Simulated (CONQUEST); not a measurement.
Input of a CONQUEST 1.3 run:

Contents of Conquest_input:

```
IO.Title NbTe
IO.Coordinates coords.dat
IO.FractionalAtomicCoords T
IO.Iprint 2
IO.Iprint_init 1
General.NumberOfSpecies 2
General.PseudopotentialType hamann
AtomMove.TypeOfRun static
AtomMove.FullStress T
Grid.GridCutoff 120
DM.SolutionMethod diagon
Diag.MPMesh T
Diag.GammaCentred T
Diag.MPMeshX 7
Diag.MPMeshY 7
Diag.MPMeshZ 4
Diag.kT 0.00183747
minE.SCTolerance 1e-6
SC.MaxIters 100
IO.AtomChargeOutput T
IO.DumpChargeDensity T
IO.DumpESPot T
%block ChemicalSpeciesLabel
1 127.600 Te
2 92.910 Nb
%endblock
```

Contents of coords.dat:

```
    6.9810470366     0.0000000000     0.0000000000
    0.0000000000     6.9976074379     0.0000000000
    0.0000000000     0.0000000000    12.1202116131
4
  0.0000000000   0.0000000000   0.6666666670 1 T T T
  0.0000000000   0.5000000000   0.1666666670 1 T T T
  0.5000000000   0.0000000000   0.0000000000 2 T T T
  0.5000000000   0.5000000000   0.5000000000 2 T T T
```

Potentials or basis: PseudoDojo NC PBEsol, DZP, grid cutoff 120 Ha.

Launch:

```console
$ OMP_NUM_THREADS=1 Conquest
```

**Question.** Estimate the pressure.

**Answer.** -3.3 GPa.

**Question.** Predict the band gap on the k mesh.

**Answer.** None (metal or under the smearing width).

Stress tensor (GPa, compression positive):
```
-3.12  0.00  0.00
 0.00 -3.24  0.00
 0.00  0.00 -3.39
```

Caveat: the box holds several primitive cells, so bands are folded and the points are those of the box's own zone; the basis of atomic orbitals isn't converged, which shifts pressures, moduli and gaps. The run has no spin-orbit coupling, so splittings on Te are missing.

The PBEsol single point behind this needed 2.1 min of wall time on one thread of Intel Xeon Platinum 8259CL (Skylake/Cascade Lake). The host was shared with other jobs.
